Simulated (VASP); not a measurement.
A calculation with VASP 6.6.1 of ZrRu (ASE script, Cartesian positions):

The input run.py:

```python
from ase.calculators.vasp import Vasp
from ase.dft.bandgap import bandgap
from ase.io import read

atoms = read('ZrRu.xyz')
calc = Vasp(
    directory='calc',
    xc='pbe',
    pp='PBE',
    setups='minimal',
    prec='Accurate',
    encut=500,
    ediff=1e-06,
    ismear=0,
    sigma=0.02,
    lreal=False,
    lasph=True,
    nelm=100,
    algo='Fast',
    isif=2,
    lwave=False,
    lcharg=False,
    kpts=[8, 8, 8],
    gamma=True,
    nbands=17,
)
atoms.calc = calc

print('energy (eV):', atoms.get_potential_energy())
print('free energy (eV):', atoms.get_potential_energy(force_consistent=True))
print('forces (eV/A):')
print(atoms.get_forces())
print('stress (eV/A^3, Voigt):', atoms.get_stress())
print('Fermi level (eV):', calc.get_fermi_level())
gap, top, bottom = bandgap(calc)
print('band gap (eV):', gap, 'from (spin, k, band)', top, 'to', bottom)
```

The input ZrRu.xyz:

```xyz
2
Lattice="3.2530000000 0.0000000000 0.0000000000 0.0000000000 3.2530000000 0.0000000000 0.0000000000 0.0000000000 3.2530000000" Properties=species:S:1:pos:R:3 pbc="T T T"
Ru     0.0000000000      0.0000000000      0.0000000000
Zr     1.6265000000      1.6265000000      1.6265000000
```

Potentials or basis: VASP PAW PBE potentials, release 64 (Ru, Zr_sv).

Command:

```bash
$ python run.py
```

Q: Write the same calculation in another form: native input, structure from a POSCAR.

A: As run:

INCAR

```
SYSTEM = ZrRu
PREC = Accurate
ENCUT = 500
EDIFF = 1E-6
ISMEAR = 0
SIGMA = 0.02
LREAL = .FALSE.
LASPH = .TRUE.
NELM = 100
ALGO = Normal
ISIF = 2
LWAVE = .FALSE.
LCHARG = .FALSE.
GGA = PE
```

KPOINTS

```
Automatic mesh
0
G
  8 8 8
  0 0 0
```

The input POSCAR:

```
ZrRu
3.253
    1.000000000000      0.000000000000      0.000000000000
    0.000000000000      1.000000000000      0.000000000000
    0.000000000000      0.000000000000      1.000000000000
Ru Zr
1 1
Direct
    0.0000000000      0.0000000000      0.0000000000
    0.5000000000      0.5000000000      0.5000000000
```

Potentials or basis: VASP PAW PBE potentials, release 64 (Ru, Zr_sv).

Command:

```bash
$ cat potpaw_PBE.64/Ru/POTCAR potpaw_PBE.64/Zr_sv/POTCAR > POTCAR
$ mpirun -np 1 vasp_std > vasp.out
```

Both were run:

|  | ASE script, Cartesian positions | native input, structure from a POSCAR |
| --- | --- | --- |
| Pressure | 2.3 GPa | 2.2 GPa |
| Band gap on the k mesh | none (metal or under the smearing width) | none (metal or under the smearing width) |

Keys that steer only the numerical path or the files written may differ.

Run times: of two timed runs behind this (PBE single point; inputs of 2 atoms), the shorter needed 5.9 s of wall time and the longer 12 s, on one MPI rank of Intel Xeon 6975P-C (Granite Rapids). The hosts were shared, so the times are rough.
